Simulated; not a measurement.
# NiI2 (R-3m): further runs

The runs below take NiI2 through single point, with PBEsol.

All numbers are computed with an electronic-structure code; they aren't measurements. Logs are shortened: lines on timing, memory, paths and dates and some standing lists are left out, and cuts for length are marked.

### Step 1. Starting point

It takes space group R-3m (No. 166, trigonal). Conventional cell: a = 3.892 Å, b = 3.892 Å, c = 19.634 Å, α = 90.00°, β = 90.00°, γ = 120.00°. I (site symmetry 3m) is surrounded by 3 Ni at 2.78 Å. Ni (site symmetry -3m) has 6 I at 2.78 Å as nearest neighbours.

### Step 2. Single point, PBEsol, collinear spin, ferromagnetic start, 26.90 Å³/atom (volume scaled by 0.94)

input.yaml reads:

```yaml
crystal:
  lattice:
    - [1.9062745676, 1.1005881347, 6.4110645529]
    - [-1.9062745676, 1.1005881347, 6.4110645529]
    - [0.0, -2.2011762695, 6.4110645529]
  atoms:
    - { symbol: I, position: [0.75, 0.75, 0.75] }
    - { symbol: I, position: [0.25, 0.25, 0.25] }
    - { symbol: Ni, position: [0.0, 0.0, 0.0], spin: 1.0 }
kpoints:
  mp_grid: { grid: [8, 8, 8] }
scf:
  occupations: { method: fermi_dirac, width: 0.05 }
hamiltonian:
  xc: pbesol
  pseudopotentials: { kind: all_electron, lapw: { basis_error: 0.001 } }
magnetization:
  spin_polarized: true
output:
  forces: true
  stress: true
  eigenvalues: true
```

Potentials or basis: all-electron LAPW, scalar-relativistic.

Run with:

```sh
$ dft run input.yaml --threads 4 --pin off --max-ram 12288MiB --backend cpu --events-out ev --progress --plain --runs-dir out
```

Log:

```text
Warning: RAYON_NUM_THREADS=4 ignored (pool sized by the plan → 4); use --threads N
LAPW: plane waves up to 8.200 Å⁻¹, error target 1.0e-3 eV per atom; small_component_spin mean_spin; Ni in spheres of 1.349 Å, 18 of its electrons in bands, Dirac shells []; I in spheres of 1.374 Å, 25 of its electrons in bands, Dirac shells [] (how accurate: hamiltonian.pseudopotentials.lapw.basis_error, Limitations)
Engine: dft, x86_64-unknown-linux-gnu
Pseudopotentials: kind: all_electron
Pseudopotential: I, LAPW, valence charge 25, lapw/all_electron/scalar/gaussian/I, Koelling and Harmon's equation, gaussian nucleus
Pseudopotential: Ni, LAPW, valence charge 18, lapw/all_electron/scalar/gaussian/Ni, Koelling and Harmon's equation, gaussian nucleus
Functional definition: PBEsol
  exchange = pbesol_x
  correlation = pbesol_c
Crystal: 3 atoms, lattice volume = 80.703 Å³
Basis set: ecut = 256.20036579290274 eV, 725 PW (Γ), FFT grids on a1−a3, a2−a3, a3, exchange–correlation at level 2
Bands: 42, of which v1, the nominal top of the filled ones, is band 34 counted from 1 (33 counted from 0)
Symmetry: 12 space group operations
Space group: R-3m (ITA 166), of the structure as read, at distance tolerance 4.3e-5 Å
Magnetic group: BNS 166.97 (UNI 1327), of the structure as read, at distance tolerance 4.3e-5 Å
k-points: 65 of 512
Non-local potential: I, projectors of the file, none
Non-local potential: Ni, projectors of the file, none
Initial density: superposition of atomic densities (chi_scale 0.1, normalization cell, long waves kept (reshape's long-wave potential 0.15 eV rms))
Starting moments: Σ|m| = 1 μB on 1 of 3 sites
Initial wavefunctions: plane waves of lowest kinetic energy (no species holds an atomic orbital)
Functional: x = pbesol(κ = 0.804, μ = 0.12345679012345678), c = pbesol(β = 0.046)
iter 1 solved again at ethr=2.64e-3 eV; its pass at ethr=1.00e-1 eV (dr2=1.80e0 eV) is discarded
SCF iter   1: F=—  HF=-428470.333573 eV  |F-HF|=—  |Δ(HF+E_count)|=         —  Δρ=1.95e-2 (↑6.12e-3 ↓1.95e-2)  dr2=1.80e0  dr2_m=4.14e-2  M=0.817 μB ∫|m|=0.821 μB  β_m=0.30  ethr=2.64e-3  ⟨swp⟩=2.0  Hψ=34980  notcnv=0
Mixer restart at iter 1: flushing history
preconditioner: auto → Kerker (q_TF=auto, 2.652 Å⁻¹)  [metal: Δε(μ)=0.009 eV  Ē_g=10.090 eV  σ=0.050 eV  W_gap=0.04  n_scr=28 (ndim 8)  ℏωp=20.2 eV  f_vac=0.079  D(μ)=3.73/eV (n_scr^D=28)]
spin=Collinear: Kerker preconditioning applied to the charge; magnetization (m = ρ↑ − ρ↓) channel mixes plain (no charge-response kernel on spin).
SCF iter   2: F=—  HF=-428470.983827 eV  |F-HF|=—  |Δ(HF+E_count)|=   6.50e-1  Δρ=6.33e-3 (↑6.25e-3 ↓6.33e-3)  dr2=2.44e-1  dr2_m=1.41e-2  M=1.455 μB ∫|m|=1.463 μB  β_m=0.27  ethr=2.64e-3  ⟨swp⟩=2.1  Hψ=16696  notcnv=0
SCF iter   3: F=—  HF=-428471.004906 eV  |F-HF|=—  |Δ(HF+E_count)|=         —  Δρ=7.94e-3 (↑7.94e-3 ↓6.70e-3)  dr2=1.80e-1  dr2_m=2.93e-2  M=1.738 μB ∫|m|=1.744 μB  β_m=1.00  ethr=3.59e-4  ⟨swp⟩=2.0  Hψ=16346  notcnv=0
Mixer restart at iter 3: flushing history
SCF iter   4: F=—  HF=-428471.022060 eV  |F-HF|=—  |Δ(HF+E_count)|=         —  Δρ=9.42e-3 (↑2.29e-3 ↓9.42e-3)  dr2=4.20e-1  dr2_m=1.10e-2  M=1.574 μB ∫|m|=1.612 μB  β_m=0.27  ethr=7.35e-5  ⟨swp⟩=3.0  Hψ=17774  notcnv=0
Mixer restart at iter 4: flushing history
SCF iter   5: F=—  HF=-428470.937706 eV  |F-HF|=—  |Δ(HF+E_count)|=   8.44e-2  Δρ=1.89e-3 (↑1.80e-3 ↓1.89e-3)  dr2=5.38e-2  dr2_m=5.18e-4  M=1.779 μB ∫|m|=1.819 μB  β_m=0.24  ethr=7.35e-5  ⟨swp⟩=3.0  Hψ=17521  notcnv=0
SCF iter   6: F=—  HF=-428470.929520 eV  |F-HF|=—  |Δ(HF+E_count)|=         —  Δρ=2.37e-3 (↑1.58e-3 ↓2.37e-3)  dr2=7.67e-2  dr2_m=3.67e-4  M=1.745 μB ∫|m|=1.787 μB  β_m=0.62  ethr=7.35e-5  ⟨swp⟩=2.0  Hψ=15425  notcnv=0
the basis was enlarged: its passes take 648.5 KiB over the memory plan, 4 of 4 planned eigensolver slots
SCF iter   7: F=—  HF=-428470.916294 eV  |F-HF|=—  |Δ(HF+E_count)|=   1.32e-2  Δρ=1.28e-3 (↑9.33e-4 ↓1.28e-3)  dr2=6.85e-3  dr2_m=4.67e-4  M=1.821 μB ∫|m|=1.872 μB  β_m=0.77  ethr=7.35e-5  ⟨swp⟩=2.0  Hψ=16480  notcnv=0
SCF iter   8: F=—  HF=-428470.916485 eV  |F-HF|=—  |Δ(HF+E_count)|=   1.90e-4  Δρ=6.48e-4 (↑4.23e-4 ↓6.48e-4)  dr2=2.15e-3  dr2_m=6.26e-5  M=1.817 μB ∫|m|=1.870 μB  β_m=0.86  ethr=1.01e-5  ⟨swp⟩=2.0  Hψ=15674  notcnv=0
SCF iter   9: F=—  HF=-428470.916227 eV  |F-HF|=—  |Δ(HF+E_count)|=   2.58e-4  Δρ=1.93e-4 (↑1.84e-4 ↓1.93e-4)  dr2=4.34e-4  dr2_m=2.58e-7  M=1.813 μB ∫|m|=1.867 μB  β_m=0.93  ethr=3.16e-6  ⟨swp⟩=2.0  Hψ=15683  notcnv=0
SCF iter  10: F=—  HF=-428470.916335 eV  |F-HF|=—  |Δ(HF+E_count)|=   1.08e-4  Δρ=8.81e-5 (↑8.81e-5 ↓8.26e-5)  dr2=4.72e-5  dr2_m=4.47e-7  M=1.816 μB ∫|m|=1.870 μB  β_m=0.96  ethr=6.38e-7  ⟨swp⟩=2.2  Hψ=15712  notcnv=0
SCF iter  11: F=—  HF=-428470.916365 eV  |F-HF|=—  |Δ(HF+E_count)|=   2.99e-5  Δρ=3.88e-5 (↑3.00e-5 ↓3.88e-5)  dr2=7.32e-6  dr2_m=3.28e-8  M=1.817 μB ∫|m|=1.871 μB  β_m=0.85  ethr=6.94e-8  ⟨swp⟩=3.0  Hψ=16059  notcnv=0
SCF iter  12: F=—  HF=-428470.916365 eV  |F-HF|=—  |Δ(HF+E_count)|=   2.57e-7  Δρ=1.83e-5 (↑1.05e-5 ↓1.83e-5)  dr2=1.27e-6  dr2_m=3.43e-8  M=1.817 μB ∫|m|=1.871 μB  β_m=0.86  ethr=1.08e-8  ⟨swp⟩=3.0  Hψ=15993  notcnv=0
iter 13 solved again at ethr=1.15e-10 eV; its pass at ethr=1.87e-9 eV (dr2=7.81e-8 eV) is discarded
SCF iter  13: F=—  HF=-428470.916365 eV  |F-HF|=—  |Δ(HF+E_count)|=   4.83e-7  Δρ=4.88e-6 (↑4.20e-6 ↓4.88e-6)  dr2=7.80e-8  dr2_m=7.70e-10  M=1.817 μB ∫|m|=1.871 μB  β_m=0.93  ethr=1.15e-10  ⟨swp⟩=2.0  Hψ=27028  notcnv=0
SCF iter  14: F=—  HF=-428470.916366 eV  |F-HF|=—  |Δ(HF+E_count)|=   1.16e-7  Δρ=2.70e-6 (↑1.72e-6 ↓2.70e-6)  dr2=2.84e-8  dr2_m=8.54e-10  M=1.817 μB ∫|m|=1.871 μB  β_m=0.92  ethr=1.15e-10  ⟨swp⟩=3.0  Hψ=16320  notcnv=0
SCF iter  15: F=-428470.916366 eV  HF=-428470.916366 eV  |F-HF|=1.76e-8  |Δ(HF+E_count)|=   1.04e-8  Δρ=1.66e-6 (↑1.07e-6 ↓1.66e-6)  dr2=1.33e-8  dr2_m=2.29e-10  M=1.817 μB ∫|m|=1.871 μB  ethr=4.18e-11  ⟨swp⟩=2.4  Hψ=15728  notcnv=0
SCF 1 converged in 15 iterations: F = -428470.916366 eV  dr2 = 1.33e-8
SCF converged after 15 iterations
Magnetization: 1.8170 μB (34.9085 up, 33.0915 down)
Absolute magnetization: 1.8707 μB (∫|ρ↑−ρ↓|)
Spin contamination: 0.0093 ħ² per cell (⟨S²⟩ above its minimum at these occupations)
Per-site moments (μB) at R_I (Å): [(0.23995954489079097, 1.3737856941702784), (0.23995954489079097, 1.3737856941702784), (1.166191356740704, 1.3490870612547383)]
Free energy (F): -428470.916366 eV
Harris-Foulkes:  -428470.916366 eV  (|F-HF|=1.76e-8)
Internal energy: -428470.902740 eV  (E = F + TS)
E sigma→0 (E₀):  -428470.909553 eV
Entropy (-TS):   -0.013626 eV (-4.542 meV/atom)
Fermi energy:    11.007812 eV
--- Per-component energies (eV) ---
  E_band       = -3011.949329
  E_kinetic    = 451688.756729
  E_xc         = -11413.189343
  E_electrostatic = -868746.470125  (all electrons and nuclei)
  E_smearing   = -0.013626  (= −TS)
  E_closure    = 0.000000  (closes the sum)
  E_atoms      = -428459.449045  (free atoms, spherical and without spin; not in F)
  Σ components = -428470.916366   (vs F -428470.916366, Δ=0.00e0)
  Basis errors (estimates in eV, not in F): energy 4.7e-4 per atom: plane waves 4.2e-4 (2.3e-4 summed), levels above the bands 5.6e-73, relativity 1.2e-8, radial functions 5.1e-5, core shells 3.3e-9; eigenvalues (radial functions only) 1.6e-6; not estimated: angular momenta, meshes, grids; target (lapw.basis_error) 1.0e-3; muffin-tin radii Ni 1.349 Å, I 1.374 Å
--- Forces (eV/Å), atoms counted from 1 ---
  atom   1  I      0.00000000     0.00000000    -0.78781123
  atom   2  I      0.00000000    -0.00000000     0.78781123
  atom   3  Ni     0.00000000     0.00000000    -0.00000000
  max |Σ_I F_I| component: 1.11e-16 eV/Å
--- Stress (GPa, compression-positive) ---
       -0.319503      -0.000000       0.000000
        0.000000      -0.319503       0.000000
        0.000000       0.000000      -3.067551
  P = ⅓ Tr σ = -1.2355 GPa (-12.355 kbar)
--- Band table (eV; the first three rows and the last of 130) ---
  k-point 0 ↑: bands = ["-164.1672", "-164.1672", "-111.2361", "-111.2361", "-111.2361", "-111.2361", "-111.2261", "-111.2260", "-92.6313", "-53.2602", "-53.1274", "-53.1274", "-34.1617", "-34.1617", "-34.1617", "-34.1617", "-34.1529", "-34.1529", "-34.1510", "-34.1510", "-34.1507", "-34.1498", "-3.1822", "-2.0367", "5.1206", "7.4501", "7.4501", "8.8236", "8.8236", "8.9857", "10.1114", "10.3104", "10.3104", "10.9959", "10.9959", "14.6461", "15.3346", "17.2910", "17.2910", "19.0829", "19.5343", "19.5343"]
  k-point 1 ↑: bands = ["-164.1672", "-164.1672", "-111.2361", "-111.2361", "-111.2361", "-111.2361", "-111.2261", "-111.2260", "-92.6313", "-53.2602", "-53.1275", "-53.1274", "-34.1617", "-34.1616", "-34.1613", "-34.1612", "-34.1529", "-34.1528", "-34.1512", "-34.1511", "-34.1504", "-34.1496", "-3.0463", "-1.9693", "5.3117", "7.3073", "7.4495", "8.5578", "8.7673", "8.9266", "9.6223", "9.8356", "10.1860", "10.5942", "10.8329", "15.3579", "15.9961", "16.8983", "17.7537", "18.4929", "19.4331", "19.8541"]
  k-point 2 ↑: bands = ["-164.1672", "-164.1672", "-111.2361", "-111.2361", "-111.2361", "-111.2361", "-111.2261", "-111.2260", "-92.6313", "-53.2602", "-53.1277", "-53.1275", "-34.1617", "-34.1616", "-34.1602", "-34.1601", "-34.1530", "-34.1527", "-34.1518", "-34.1514", "-34.1497", "-34.1491", "-2.6737", "-1.8084", "5.8257", "6.9096", "7.3039", "7.4307", "8.6759", "8.7109", "8.8602", "9.3738", "9.8077", "10.4276", "10.5994", "14.9892", "16.4733", "17.5533", "18.0272", "18.5932", "18.9548", "20.2517"]
  k-point 64 ↓: bands = ["-164.1404", "-164.1404", "-111.2078", "-111.2078", "-111.2078", "-111.2078", "-111.1972", "-111.1972", "-91.1935", "-51.7938", "-51.7581", "-51.7581", "-34.1166", "-34.1166", "-34.1165", "-34.1165", "-34.1069", "-34.1069", "-34.1066", "-34.1066", "-34.1034", "-34.1033", "-2.6511", "-2.2886", "6.7577", "7.9065", "8.5735", "8.5735", "9.6758", "9.6758", "9.8086", "10.2944", "10.2944", "12.0447", "12.0447", "15.8225", "16.3159", "17.7737", "17.7737", "19.0372", "19.7996", "19.9949"]
```

Wall time 29 s (4 threads of AMD EPYC 7R13 (Zen 3), shared host); peak memory 0.86 GiB.

What came out:

```
Free energy            : -428470.9164 eV
Pressure               : -1.2 GPa
Largest force          : 0.788 eV/Å
Band gap on the k mesh : none (metal or under the smearing width)
Net moment             : 1.82 μB per cell
Absolute moment        : 1.87 μB per cell
Site moments           : I +0.24; Ni +1.17 μB
```

Caveat: semilocal functionals often make such compounds metallic where correlation or magnetic order opens a gap, which also shifts bond lengths.

### Step 3. Single point, PBEsol, collinear spin, ferromagnetic start, 27.47 Å³/atom (volume scaled by 0.96)

Changes to input.yaml since step 2:

```diff
@@ -2,5 +2,5 @@
   lattice:
-    - [1.9062745676, 1.1005881347, 6.4110645529]
-    - [-1.9062745676, 1.1005881347, 6.4110645529]
-    - [0.0, -2.2011762695, 6.4110645529]
+    - [1.9196994787, 1.1083390107, 6.4562143824]
+    - [-1.9196994787, 1.1083390107, 6.4562143824]
+    - [0.0, -2.2166780215, 6.4562143824]
   atoms:
```

Potentials or basis: all-electron LAPW, scalar-relativistic.

Run with:

```sh
$ dft run input.yaml --threads 4 --pin off --max-ram 12288MiB --backend cpu --events-out ev --progress --plain --runs-dir out
```

Run time: 32 s. Hardware: 4 threads of AMD EPYC 7R13 (Zen 3), shared host; peak memory 0.87 GiB.

Results (log left out):

```yaml
Free_energy: -428470.8987 eV
Pressure: -2.0 GPa
Largest_force: 0.874 eV/Å
Band_gap_on_the_k_mesh: none (metal or under the smearing width)
Net_moment: 1.86 μB per cell
Absolute_moment: 1.92 μB per cell
Site_moments: I +0.25; Ni +1.19 μB
```

Caveat: semilocal functionals often make such compounds metallic where correlation or magnetic order opens a gap, which also shifts bond lengths.

### Step 4. Single point, PBEsol, collinear spin, ferromagnetic start, 28.05 Å³/atom (volume scaled by 0.98)

Changes to input.yaml since step 3:

```diff
@@ -2,5 +2,5 @@
   lattice:
-    - [1.9196994787, 1.1083390107, 6.4562143824]
-    - [-1.9196994787, 1.1083390107, 6.4562143824]
-    - [0.0, -2.2166780215, 6.4562143824]
+    - [1.9329392038, 1.1159829696, 6.5007414058]
+    - [-1.9329392038, 1.1159829696, 6.5007414058]
+    - [0.0, -2.2319659393, 6.5007414058]
   atoms:
```

Run with:

```sh
$ dft run input.yaml --threads 4 --pin off --max-ram 12288MiB --backend cpu --events-out ev --progress --plain --runs-dir out
```

Run time: 32 s. Hardware: 4 threads of AMD EPYC 7R13 (Zen 3), shared host; peak memory 0.86 GiB.

It converged, with:

| Property | Result |
| --- | --- |
| Free energy | -428470.8729 eV |
| Pressure | -2.8 GPa |
| Largest force | 0.952 eV/Å |
| Band gap on the k mesh | none (metal or under the smearing width) |
| Net moment | 1.89 μB per cell |
| Absolute moment | 1.95 μB per cell |
| Site moments | I +0.25; Ni +1.22 μB |

Caveat: semilocal functionals often make such compounds metallic where correlation or magnetic order opens a gap, which also shifts bond lengths.

### Step 5. Single point, PBEsol, collinear spin, ferromagnetic start, 28.62 Å³/atom

Changes to input.yaml since step 4:

```diff
@@ -2,5 +2,5 @@
   lattice:
-    - [1.9329392038, 1.1159829696, 6.5007414058]
-    - [-1.9329392038, 1.1159829696, 6.5007414058]
-    - [0.0, -2.2319659393, 6.5007414058]
+    - [1.946, 1.1235236238, 6.5446666667]
+    - [-1.946, 1.1235236238, 6.5446666667]
+    - [0.0, -2.2470472477, 6.5446666667]
   atoms:
```

Run with:

```sh
$ dft run input.yaml --threads 4 --pin off --max-ram 12288MiB --backend cpu --events-out ev --progress --plain --runs-dir out
```

Run time: 26 s. Hardware: 4 threads of AMD EPYC 7R13 (Zen 3), shared host; peak memory 0.87 GiB.

It converged, with:

| Item | Value |
| --- | --- |
| Free energy | -428470.8397 eV |
| Pressure | -3.4 GPa |
| Largest force | 1.023 eV/Å |
| Band gap on the k mesh | none (metal or under the smearing width) |
| Net moment | 1.92 μB per cell |
| Absolute moment | 1.98 μB per cell |
| Site moments | I +0.26; Ni +1.24 μB |

Caveat: semilocal functionals often make such compounds metallic where correlation or magnetic order opens a gap, which also shifts bond lengths; forces of over 1 eV/Å show positions far from the minimum, so gaps and moduli don't describe the material at rest.

### Step 6. Single point, PBEsol, collinear spin, ferromagnetic start, 29.19 Å³/atom (volume scaled by 1.02)

Changes to input.yaml since step 5:

```diff
@@ -2,5 +2,5 @@
   lattice:
-    - [1.946, 1.1235236238, 6.5446666667]
-    - [-1.946, 1.1235236238, 6.5446666667]
-    - [0.0, -2.2470472477, 6.5446666667]
+    - [1.9588877928, 1.1309643944, 6.5880100932]
+    - [-1.9588877928, 1.1309643944, 6.5880100932]
+    - [0.0, -2.261928789, 6.5880100932]
   atoms:
```

Potentials or basis: all-electron LAPW, scalar-relativistic.

Run with:

```sh
$ dft run input.yaml --threads 4 --pin off --max-ram 12288MiB --backend cpu --events-out ev --progress --plain --runs-dir out
```

Run time: 27 s. Hardware: 4 threads of AMD EPYC 7R13 (Zen 3), shared host; peak memory 0.87 GiB.

It converged, with:

* Free energy: -428470.7999 eV
* Pressure: -4.0 GPa
* Largest force: 1.087 eV/Å
* Band gap on the k mesh: none (metal or under the smearing width)
* Net moment: 1.94 μB per cell
* Absolute moment: 2.00 μB per cell
* Site moments: I +0.26; Ni +1.25 μB

Caveat: semilocal functionals often make such compounds metallic where correlation or magnetic order opens a gap, which also shifts bond lengths; forces of over 1 eV/Å show positions far from the minimum, so gaps and moduli don't describe the material at rest.

### Step 7. Single point, PBEsol, collinear spin, ferromagnetic start, 29.76 Å³/atom (volume scaled by 1.04)

Changes to input.yaml since step 6:

```diff
@@ -2,5 +2,5 @@
   lattice:
-    - [1.9588877928, 1.1309643944, 6.5880100932]
-    - [-1.9588877928, 1.1309643944, 6.5880100932]
-    - [0.0, -2.261928789, 6.5880100932]
+    - [1.9716081998, 1.1383085249, 6.6307905782]
+    - [-1.9716081998, 1.1383085249, 6.6307905782]
+    - [0.0, -2.2766170498, 6.6307905782]
   atoms:
```

Run with:

```sh
$ dft run input.yaml --threads 4 --pin off --max-ram 12288MiB --backend cpu --events-out ev --progress --plain --runs-dir out
```

Wall time 27 s (4 threads of AMD EPYC 7R13 (Zen 3), shared host); peak memory 0.86 GiB.

The run converged. Its results:

```
Free energy            : -428470.7541 eV
Pressure               : -4.5 GPa
Largest force          : 1.146 eV/Å
Band gap on the k mesh : none (metal or under the smearing width)
Net moment             : 1.96 μB per cell
Absolute moment        : 2.02 μB per cell
Site moments           : I +0.27; Ni +1.27 μB
```

Caveat: semilocal functionals often make such compounds metallic where correlation or magnetic order opens a gap, which also shifts bond lengths; forces of over 1 eV/Å show positions far from the minimum, so gaps and moduli don't describe the material at rest.

### Step 8. Single point, PBEsol, collinear spin, ferromagnetic start, 30.34 Å³/atom (volume scaled by 1.06)

Changes to input.yaml since step 7:

```diff
@@ -2,5 +2,5 @@
   lattice:
-    - [1.9716081998, 1.1383085249, 6.6307905782]
-    - [-1.9716081998, 1.1383085249, 6.6307905782]
-    - [0.0, -2.2766170498, 6.6307905782]
+    - [1.9841665524, 1.1455590931, 6.6730260518]
+    - [-1.9841665524, 1.1455590931, 6.6730260518]
+    - [0.0, -2.2911181863, 6.6730260518]
   atoms:
```

Run with:

```sh
$ dft run input.yaml --threads 4 --pin off --max-ram 12288MiB --backend cpu --events-out ev --progress --plain --runs-dir out
```

Run time: 27 s. Hardware: 4 threads of AMD EPYC 7R13 (Zen 3), shared host; peak memory 0.88 GiB.

The run converged. Its results:

| Item | Value |
| --- | --- |
| Free energy | -428470.7031 eV |
| Pressure | -5.0 GPa |
| Largest force | 1.198 eV/Å |
| Band gap on the k mesh | none (metal or under the smearing width) |
| Net moment | 1.97 μB per cell |
| Absolute moment | 2.03 μB per cell |
| Site moments | I +0.27; Ni +1.28 μB |

Caveat: semilocal functionals often make such compounds metallic where correlation or magnetic order opens a gap, which also shifts bond lengths; forces of over 1 eV/Å show positions far from the minimum, so gaps and moduli don't describe the material at rest.
